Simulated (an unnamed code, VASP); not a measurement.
# B27P26 (V_P) in two plane-wave programs, part 2 of 2

Aim: how closely do two programs agree when they are given the same cell, functional and k mesh? Of the first pair: The cell is taken from a series of runs on this material, whose earlier steps may have relaxed, scaled, displaced or heated it; both programs get it as it stands.

VASP 6.6.1 and the unnamed code.

So far. Step 3 (VASP: single point, r2SCAN, pair 1): The run ends at a pressure of -10.42 GPa, with forces up to 0.024 eV/Å.

**5. The unnamed code: relaxation, r2SCAN**

Level of this step: the unnamed code beside VASP: Kohn-Sham DFT, plane waves, r2SCAN (unnamed code).

The two programs are compared at the cell with which this relaxation starts, whose forces are those of its first step.

The structure compared here is the start of the unnamed-code relaxation; VASP solves that cell, so the two are compared at the walk's first step.

Contents of input.yaml:

```yaml
crystal:
  lattice:
    - [0.0, 7.00869291, 7.00869291]
    - [7.00869291, 0.0, 7.00869291]
    - [7.00869291, 7.00869291, 0.0]
  atoms:
    - { symbol: B, position: [0.0, 0.0, 0.0] }
    - { symbol: P, position: [0.25, 0.25, 0.25] }
    - { symbol: B, position: [0.0, 0.0, 0.33333333] }
    - { symbol: P, position: [0.25, 0.25, 0.58333333] }
    - { symbol: B, position: [0.0, 0.0, 0.66666667] }
    - { symbol: P, position: [0.25, 0.25, 0.91666667] }
    - { symbol: B, position: [0.0, 0.33333333, 0.0] }
    - { symbol: P, position: [0.25, 0.58333333, 0.25] }
    - { symbol: B, position: [0.0, 0.33333333, 0.33333333] }
    - { symbol: B, position: [0.0, 0.33333333, 0.66666667] }
    - { symbol: P, position: [0.25, 0.58333333, 0.91666667] }
    - { symbol: B, position: [0.0, 0.66666667, 0.0] }
    - { symbol: P, position: [0.25, 0.91666667, 0.25] }
    - { symbol: B, position: [0.0, 0.66666667, 0.33333333] }
    - { symbol: P, position: [0.25, 0.91666667, 0.58333333] }
    - { symbol: B, position: [0.0, 0.66666667, 0.66666667] }
    - { symbol: P, position: [0.25, 0.91666667, 0.91666667] }
    - { symbol: B, position: [0.33333333, 0.0, 0.0] }
    - { symbol: P, position: [0.58333333, 0.25, 0.25] }
    - { symbol: B, position: [0.33333333, 0.0, 0.33333333] }
    - { symbol: P, position: [0.58333333, 0.25, 0.58333333] }
    - { symbol: B, position: [0.33333333, 0.0, 0.66666667] }
    - { symbol: P, position: [0.58333333, 0.25, 0.91666667] }
    - { symbol: B, position: [0.33333333, 0.33333333, 0.0] }
    - { symbol: P, position: [0.58333333, 0.58333333, 0.25] }
    - { symbol: B, position: [0.33333333, 0.33333333, 0.33333333] }
    - { symbol: P, position: [0.58333333, 0.58333333, 0.58333333] }
    - { symbol: B, position: [0.33333333, 0.33333333, 0.66666667] }
    - { symbol: P, position: [0.58333333, 0.58333333, 0.91666667] }
    - { symbol: B, position: [0.33333333, 0.66666667, 0.0] }
    - { symbol: P, position: [0.58333333, 0.91666667, 0.25] }
    - { symbol: B, position: [0.33333333, 0.66666667, 0.33333333] }
    - { symbol: P, position: [0.58333333, 0.91666667, 0.58333333] }
    - { symbol: B, position: [0.33333333, 0.66666667, 0.66666667] }
    - { symbol: P, position: [0.58333333, 0.91666667, 0.91666667] }
    - { symbol: B, position: [0.66666667, 0.0, 0.0] }
    - { symbol: P, position: [0.91666667, 0.25, 0.25] }
    - { symbol: B, position: [0.66666667, 0.0, 0.33333333] }
    - { symbol: P, position: [0.91666667, 0.25, 0.58333333] }
    - { symbol: B, position: [0.66666667, 0.0, 0.66666667] }
    - { symbol: P, position: [0.91666667, 0.25, 0.91666667] }
    - { symbol: B, position: [0.66666667, 0.33333333, 0.0] }
    - { symbol: P, position: [0.91666667, 0.58333333, 0.25] }
    - { symbol: B, position: [0.66666667, 0.33333333, 0.33333333] }
    - { symbol: P, position: [0.91666667, 0.58333333, 0.58333333] }
    - { symbol: B, position: [0.66666667, 0.33333333, 0.66666667] }
    - { symbol: P, position: [0.91666667, 0.58333333, 0.91666667] }
    - { symbol: B, position: [0.66666667, 0.66666667, 0.0] }
    - { symbol: P, position: [0.91666667, 0.91666667, 0.25] }
    - { symbol: B, position: [0.66666667, 0.66666667, 0.33333333] }
    - { symbol: P, position: [0.91666667, 0.91666667, 0.58333333] }
    - { symbol: B, position: [0.66666667, 0.66666667, 0.66666667] }
    - { symbol: P, position: [0.91666667, 0.91666667, 0.91666667] }
  host:
    repeats: [3, 3, 3]
    atoms:
      - { symbol: B, position: [0.0, 0.0, 0.0] }
      - { symbol: P, position: [0.75, 0.75, 0.75] }
total_charge: 1
basis:
  ecutwfc: 500
  xc_grid: 2
hamiltonian:
  xc: r2scan
  pseudopotentials: { kind: paw, paw: { folder: soft_1 } }
kpoints:
  mp_grid: { grid: [2, 2, 2], shift: [0.5, 0.5, 0.5] }
scf:
  occupations: { method: fixed }
  max_iter: 80
output:
  forces: true
  charged_corrections:
    epsilon: 9.31
    static_epsilon: 9.42
    defect_position: [0.25, 0.583333, 0.583333]
relax:
  f_tol: 0.02
  max_steps: 80
  random_displacement: { amplitude: 0.05, seed: 9828 }
checkpoint:
  write: "../qp1.relax.run"
  compress: false
  write_wavefunctions: true
  write_every: 100000
```

Launch:

```
> dft run input.yaml --threads 4 --pin off --max-ram 7536MiB --backend cpu --events-out ev --progress --plain --runs-dir out
```

Numbers of over 12 decimals in the logs are rounded to 6 here.

What it wrote:

```text
[...]
Crystal: 53 atoms, lattice volume = 688.559 Å³
Basis set: ecut = 500 eV, 17477 PW (Γ), exchange–correlation on 150×150×150 points (8 copies of the dense FFT grid, shifted against one another)
Bands: 158, of which v1, the nominal top of the filled ones, is band 105 counted from 1 (104 counted from 0)
Symmetry: 1 space group operations
k-points: 4 of 8 (time reversal used)
[...]
- { symbol: P, position: [0.249670, 0.915427, 0.582760] }
[...]
- { symbol: P, position: [0.249780, 0.915776, 0.916798] }
[...]
- { symbol: B, position: [0.666463, 0.332096, 0.667897] }
    - { symbol: P, position: [0.917881, 0.581643, 0.917117] }
    - { symbol: B, position: [0.666275, 0.666318, -0.000680141] }
    - { symbol: P, position: [0.916671, 0.915858, 0.249752] }
    - { symbol: B, position: [0.666442, 0.666881, 0.333125] }
    - { symbol: P, position: [0.917852, 0.916105, 0.582677] }
    - { symbol: B, position: [0.666137, 0.666386, 0.667411] }
    - { symbol: P, position: [0.916719, 0.915842, 0.916868] }
```

The job ended after 2.5 min (4 threads of Arm Neoverse V1, shared host; peak memory 3.1 GiB).

**6. VASP: single point, r2SCAN, start cell, pair 2**

The same cell, functional and mesh now go to VASP, with its own data sets.

Contents of INCAR:

```
SYSTEM = B27P26
PREC = Accurate
ENCUT = 460
EDIFF = 1E-06
NELM = 120
ISMEAR = 0
SIGMA = 0.01
LREAL = Auto
ALGO = Normal
METAGGA = R2SCAN
LASPH = .TRUE.
NELECT = 210
NBANDS = 144
LORBIT = 11
LWAVE = .FALSE.
LCHARG = .FALSE.
ISIF = 2
ISYM = 0
GGA_COMPAT = .FALSE.
EFERMI = MIDGAP
LMIXTAU = .TRUE.
KPAR = 4
```

Contents of POSCAR:

```
B27P26
1.0
    0.0000000000      7.0086929125      7.0086929125
    7.0086929125      0.0000000000      7.0086929125
    7.0086929125      7.0086929125      0.0000000000
B P
27 26
Direct
    0.0007633378      0.9950407301      0.9991898632
    0.0019077024      0.9944209997      0.3330022487
    0.9971346298      0.0010741661      0.6720302286
    0.0049179641      0.3285930100      0.0013639490
    0.0040646666      0.3276140114      0.3337782136
    0.9985057128      0.3281794521      0.6699948277
    0.0057373751      0.6626129234      0.9994086629
    0.0060263733      0.6652978035      0.3300409975
    0.0001720007      0.6617621228      0.6662391345
    0.3307520431      0.0027916047      0.0041619030
    0.3296688168      0.9989276888      0.3321594382
    0.3364372686      0.0018987135      0.6677108783
    0.3350254504      0.3323235201      0.9948226438
    0.3315928560      0.3283327617      0.3369670393
    0.3298976041      0.3317769845      0.6656837528
    0.3378482307      0.6630508082      0.0024685773
    0.3349725875      0.6643506939      0.3290557924
    0.3320002787      0.6666272953      0.6722607280
    0.6692185060      0.9947224111      0.9988315938
    0.6641399556      0.9958154822      0.3351926000
    0.6644079799      0.0059258553      0.6634273406
    0.6661720749      0.3385881690      0.0000391656
    0.6678103262      0.3320081974      0.3285346539
    0.6627096604      0.3379559541      0.6689459160
    0.6721933831      0.6659761040      0.9955597998
    0.6638329797      0.6629583516      0.3385683364
    0.6708273652      0.6691945358      0.6617693282
    0.2532833900      0.2537546618      0.2456905334
    0.2469670910      0.2477953481      0.5825522035
    0.2508804455      0.2475347432      0.9128338308
    0.2542625312      0.5778141589      0.2514868353
    0.2512277285      0.5776390906      0.9207691192
    0.2520522046      0.9213008161      0.2478514213
    0.2494366670      0.9151961828      0.5795364486
    0.2475330310      0.9123254621      0.9188905949
    0.5892284841      0.2497480660      0.2474560552
    0.5771581878      0.2520095433      0.5855698846
    0.5861989605      0.2449251981      0.9150796846
    0.5790195905      0.5870935639      0.2532762560
    0.5869734987      0.5782045312      0.5818160463
    0.5825320857      0.5824865707      0.9125826427
    0.5772936624      0.9184012027      0.2531874377
    0.5864169042      0.9184535662      0.5772695495
    0.5798178848      0.9164488415      0.9145634685
    0.9145173829      0.2503065153      0.2556374666
    0.9191601887      0.2474308008      0.5877341969
    0.9152406276      0.2483025753      0.9227617162
    0.9149462789      0.5892670076      0.2465060920
    0.9133941350      0.5879484308      0.5856607004
    0.9124221991      0.5821564807      0.9222755342
    0.9158170546      0.9227015052      0.2470140327
    0.9200308931      0.9107084701      0.5852266680
    0.9187381414      0.9141937848      0.9123724751
```

Contents of KPOINTS:

```
Points of the shifted mesh
8
Reciprocal
 0.2500000000  0.2500000000  0.2500000000 1
 0.2500000000  0.2500000000  0.7500000000 1
 0.2500000000  0.7500000000  0.2500000000 1
 0.2500000000  0.7500000000  0.7500000000 1
 0.7500000000  0.2500000000  0.2500000000 1
 0.7500000000  0.2500000000  0.7500000000 1
 0.7500000000  0.7500000000  0.2500000000 1
 0.7500000000  0.7500000000  0.7500000000 1
```

Potentials, in the order of the species: B and P (PBE family, release 64).

Launch:

```
> mpirun -np 8 vasp_std
```

What it wrote:

```text
[banner, memory and clock lines left out]
running    8 mpi-ranks, on    1 nodes
[...]
[... a notice as in an earlier step ...]

 [... a notice as in an earlier step ...]

 LDA part: xc-table for (None), standard interpolation
 POSCAR, INCAR and KPOINTS ok, starting setup
[...]
entering main loop
       N       E                     dE             d eps       ncg     rms          rms(c)
DAV:   1     0.483764008720E+03    0.48376E+03   -0.86968E+04  2304   0.120E+03
DAV:   2    -0.435562884554E+03   -0.91933E+03   -0.86666E+03  2768   0.213E+02
DAV:   3    -0.498641869577E+03   -0.63079E+02   -0.61989E+02  2864   0.525E+01
DAV:   4    -0.500195617417E+03   -0.15537E+01   -0.15405E+01  2888   0.871E+00
DAV:   5    -0.500245710393E+03   -0.50093E-01   -0.49985E-01  2880   0.141E+00BRMIX: very serious problems
 the old and the new charge density differ
 old charge density:   211.00000 new  210.00000
BRMIX: very serious problems
 the old and the new charge density differ
 old charge density:   211.00000 new  210.00000
BRMIX: very serious problems
 the old and the new charge density differ
 old charge density:   211.00000 new  210.00000
BRMIX: very serious problems
 the old and the new charge density differ
 old charge density:   211.00000 new  210.00000
    0.357E+01
DAV:   6    -0.475785579448E+03    0.24460E+02   -0.19807E+01  2648   0.951E+00    0.218E+01
DAV:   7    -0.448302097010E+03    0.27483E+02   -0.58336E+00  2840   0.596E+00    0.464E+00
DAV:   8    -0.453227129797E+03   -0.49250E+01   -0.88894E+00  2472   0.728E+00    0.196E+00
DAV:   9    -0.454902739560E+03   -0.16756E+01   -0.11077E+00  2640   0.312E+00    0.125E+00
[...]
DAV:  17    -0.454923740999E+03    0.82267E-04   -0.24516E-05  2528   0.187E-02    0.923E-03
DAV:  18    -0.454923767955E+03   -0.26956E-04   -0.31599E-05  2520   0.211E-02    0.648E-03
DAV:  19    -0.454923768939E+03   -0.98353E-06   -0.75025E-06  2528   0.102E-02
   1 F= -.45492377E+03 E0= -.45492377E+03  d E =0.000000E+00
```

From OUTCAR (step 6):

```text
  Total      -68.3462614    -67.2959518    -67.8331974      0.7801524     -0.1488466     -1.1111490
  in kB     -159.0319027   -156.5879836   -157.8380767      1.8153023     -0.3463446     -2.5854837
  external PRESSURE =    -157.8193210 kB  Pullay stress =       0.0000000 kB

 POSITION                                       TOTAL-FORCE (eV/Angst)
 -----------------------------------------------------------------------------------
     13.97695      7.00836      6.97928         0.577742     -0.293585      0.132489
      9.30350      2.34728      6.98296         0.921159     -0.072419      0.582590
      4.71758     11.69866      6.99614        -1.010780     -0.281360      0.208976
      2.31257      0.04403      2.33748         0.658121     -0.332581     -0.448049
      4.63549      2.36784      2.32463         0.903817     -0.205474      0.454802
      6.99590     11.69401      9.29833         0.779131      0.092730      0.407864
     11.64860      7.04476      4.68426         0.464669     -0.649818     -0.263284
      6.97602      2.35539      4.70510         0.748806     -0.513984     -0.155292
      9.30755      4.67067      4.63929         1.824259     -0.504731     -0.815113
      0.04874      2.34731      2.33771        -1.452732     -0.312760     -0.252636
      9.32918      4.63855      9.31172         0.570861      0.370898      0.907604
      4.69309      7.03777      2.37129        -0.648812      0.149237     -0.653731
      9.30156      9.32050      4.67724        -0.028780      0.574788     -0.097354
      4.66288      4.68573      4.62522        -0.277235      0.168256      0.951226
[...]
-----------------------------------------------------------------------------------
    total drift:                                0.015043      0.001780      0.005872

  FREE ENERGIE OF THE ION-ELECTRON SYSTEM (eV)
  ---------------------------------------------------
  free  energy   TOTEN  =      -454.9237689386 eV

  energy  without entropy=     -454.9237689386  energy(sigma->0) =     -454.92376894

[... 2 parts as in an earlier step ...]
```

The run ends at a pressure of -15.78 GPa, with forces up to 2.3 eV/Å.

**7. Comparison**

Forces on 7 of the 53 atoms, those with the largest forces and the largest differences (eV/Å; atoms numbered as in POSCAR):

| atom | unnamed code x, y, z | VASP x, y, z |
| --- | --- | --- |
| B9 | 1.809, -0.482, -0.799 | 1.824, -0.505, -0.815 |
| B15 | -0.987, 0.882, -0.929 | -1.003, 0.901, -0.945 |
| B17 | -0.418, -0.964, 1.371 | -0.440, -0.976, 1.387 |
| B18 | 0.580, 0.979, 1.293 | 0.596, 0.993, 1.310 |
| P33 | -0.089, 0.101, -1.770 | -0.080, 0.101, -1.774 |
| P49 | -2.190, 0.663, 0.299 | -2.183, 0.665, 0.301 |
| P50 | -1.590, 0.933, 1.147 | -1.592, 0.931, 1.144 |

The forces differ by 5.6 meV/Å r.m.s., which is 0.8 % of the r.m.s. force of 0.687 eV/Å (both taken over all components). The cell carries a charge of +1 e against a uniform background, so its pressure also hangs on how the neutralising background is counted, and in a defect's cell a gap may be the spacing between its levels.

**8. Summary of results**

| Quantity | Value |
| --- | --- |
| difference in gap on the k mesh (single point, r2SCAN, pair 1) | 9.3e-4 eV |
| r.m.s. force difference (single point, r2SCAN, start cell, pair 2) | 0.81 % of the r.m.s. force |

What this shows: The r.m.s. force difference is 0.81 % of the r.m.s. force (single point, r2SCAN, start cell, pair 2), within the 3 % picked in this series as the mark of a large difference. VASP runs on this material, other cells and data sets included, that failed, so that no pair exists: single point, r2SCAN (timeout). How closely two codes agree says nothing of how well the functional describes the real material.

[Lines on the potential files, build, host, timing and source positions are cut from VASP's logs without a mark.]

[Logs are printed without paths, hosts, clocks, repeated set-up lines and the standing remarks that a program may print on its own settings, such as how far it seeks lower states.]

[Hosts, paths, dates, database ids (printed as entryN), source tags and the programs' standing remarks are cut or masked in the printed files.]

[VASP runs that did not converge can be left out without a line of their own.]
